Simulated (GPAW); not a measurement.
Runs of GPAW 26.7.0 on CSO. The structure is trigonal, space group R3m (No. 160). The conventional cell has a = 6.588 Å, b = 6.588 Å, c = 6.071 Å, α = 90.00°, β = 90.00°, γ = 120.00°. S (site symmetry 3m) has 1 C at 1.56 Å as nearest neighbours. Around O (site symmetry 3m) lie 1 C at 1.18 Å. Around C (site symmetry 3m) lie 1 O at 1.18 Å. The cell comes from a database or a generator and needn't be the stable form of this composition.

```tsv
task	level	potentials or basis	k mesh	band path	band points	gap on the mesh (eV)	V0 of scaled cells (Å³/atom)	B0 (GPa)
single point	TB-mBJ	GPAW PAW data sets for LDA (gpaw-data 1.2.1), pw	6 × 6 × 6	-	-	5.93	-	-
equation of state	LDA	the program's PAW data sets (release 1.2.1) made for this functional, pw	5 × 5 × 5	-	-	-	(b)	68
band structure	r2SCAN	GPAW PAW data sets (gpaw-data 1.2.1), pw	5 × 5 × 5	GPZQGFP1Q1LZ	100	5.41	-	-
equation of state	PBEsol	PAW data sets generated in the run's folder for this functional, pw	5 × 5 × 5	-	-	-	(a)	65
```

Alike in all rows: no spin polarisation; cell as given; cutoff (eV) 800; smearing fermi-dirac 0.05 eV.

**Question.** Estimate the missing entries.

**Answer.** (a) 25.18; (b) 24.54.

Caveats: the PAW data sets were made with another functional, which shifts forces and pressure a little (some runs); the cell was scaled at fixed shape and fractional positions, which overstates the stiffness of a crystal with free parameters, most of all of layers and chains (some runs); a model potential gives levels but no total energy (some runs).

A k mesh can miss the band edges.

Wall-clock times with 3 atoms in the input: LDA equation of state, 1.7 min; PBEsol equation of state, 1.9 min; r2SCAN band structure, 3.9 min; TB-mBJ single point, 4.3 min. They ran on one thread of AMD EPYC 7B13 (Zen 3). This isn't a like-for-like benchmark. The hosts were shared, so the times are rough.
